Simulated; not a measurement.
Spin-resolved density of states of BeCo (Pm-3m)

```yaml
crystal:
  lattice:
    - [2.60600, 0.00000, 0.00000]
    - [0.00000, 2.60600, 0.00000]
    - [0.00000, 0.00000, 2.60600]
  atoms:
    - { symbol: Be, position: [0.00000, 0.00000, 0.00000] }
    - { symbol: Co, position: [0.50000, 0.50000, 0.50000] }
```

Geometry: a structure as deposited in COD; nothing is relaxed.

Functional, mesh and filling: PBE, 13×13×13 k mesh, Fermi–Dirac smearing of 0.05 eV. LAPW is all-electron LAPW. Site moments are integrated in spheres about the atoms. Start moments (μB): Co2 0.4.

**Question.** Give the density of states by spin, smoothed by a Gaussian of 0.15 eV.

**Answer.** 
```csv
E − E_F (eV),majority (states/eV/cell),minority (states/eV/cell)
-7.00,0.13,0.13
-6.60,0.16,0.15
-6.20,0.19,0.18
-5.80,0.22,0.22
-5.40,0.22,0.22
-5.00,0.25,0.23
-4.60,0.36,0.27
-4.20,0.57,0.49
-3.80,0.49,0.50
-3.40,0.83,0.59
-3.00,0.98,0.92
-2.60,1.28,0.96
-2.20,1.08,1.22
-1.80,0.75,0.87
-1.40,1.55,0.84
-1.00,1.90,1.25
-0.60,1.99,1.79
-0.20,0.86,1.98
0.20,0.32,1.05
0.60,0.17,0.31
1.00,0.25,0.18
1.40,0.52,0.34
1.80,0.39,0.53
2.20,0.31,0.38
2.60,0.27,0.31
3.00,0.23,0.26
3.40,0.20,0.22
3.80,0.17,0.19
4.20,0.13,0.16
```
Site moments (μB): Be1 -0.02, Co2 0.42. Cell moment 0.39 μB.

Löwdin populations of d and f shells (filled inner shells left out):

```json
{"shell": "Co2 3d", "up": "4.30", "down": "3.87"}
```

The runs typed with the search for lower states off end where their start leads. The magnetic state is the one that this cell and start allow. It needn't be the compound's measured order, which may need a larger cell or be absent.

The run behind this (2 atoms in its input) needed 28 s of wall time on one thread of Arm Neoverse V1, with a peak memory of 0.44 GiB. Launch command: `dft run input.yaml --threads 1 --pin off --max-ram 3072MiB --backend cpu --events-out ev --progress --plain --runs-dir out`. The host was shared, and the program was a development build.
